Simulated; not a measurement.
# InAgSe2 under changes of volume

One of the cells (27.051 Å³/atom); the others are scaled copies at fixed shape and fractional positions:

```
In Ag Se
1.0
    -3.04500    3.04500    5.83500
     3.04500   -3.04500    5.83500
     3.04500    3.04500   -5.83500
In Ag Se
2 2 4
Direct
  0.25000 0.75000 0.50000
  0.50000 0.50000 0.00000
  0.75000 0.25000 0.50000
  0.00000 0.00000 0.00000
  0.12500 0.62500 0.00000
  0.87500 0.87500 0.50000
  0.62500 0.12500 0.00000
  0.37500 0.37500 0.50000
```

```yaml
Program: an electronic-structure code
Functional: PBE
Potentials_or_basis: built-in PAW
Cutoff: "420 eV (not typed: the program's choice for these potentials)"
k_mesh: 6 × 6 × 6
Occupations: fermi-dirac, width 0.05 eV
Spin: no spin polarisation
```

```tsv
volume (Å³/atom)	energy over the lowest point (meV/atom)	pressure (GPa)	largest force (eV/Å)
25.428	76.03	8.0	0.063
25.969	51.74	6.4	0.021
26.510	32.79	4.9	0.019
27.051	18.62	3.5	0.057
27.592	8.72	2.3	0.092
28.133	?	?	?
28.674	0.00	0.3	0.157
```

Question: What does the run at 28.133 Å³/atom give?

Answer: Energy over the lowest point 2.64 meV/atom; pressure 1.3 GPa; largest force 0.126 eV/Å.

Worked out: A Birch-Murnaghan fit of order 3 (a polynomial in V^(-2/3)) to the other rows has its minimum at 28.86 Å³/atom, just outside them, with B0 = V·E''(V) = 47 GPa and B' = 4.9 at fixed shape and positions, which overstates the stiffness. It gives 2.65 meV/atom at 28.133 Å³/atom, against the run's 2.64, and -dE/dV = 1.3 GPa, against 1.3.

Energies are extrapolated to zero smearing.

Caveats: the cell's inner coordinates are idealised or old, which leaves forces on the atoms.

Run times: 7 timed runs behind this (PBE single point; inputs of 8 atoms) took 20 to 31 s of wall time each (median 28 s), on 4 threads of Arm Neoverse N1. Launch command: `dft run input.yaml --threads 4 --pin off --max-ram 10240MiB --backend cpu --events-out ev --progress --plain --runs-dir out`. The hosts were shared, so the times are rough. The program was a development build.
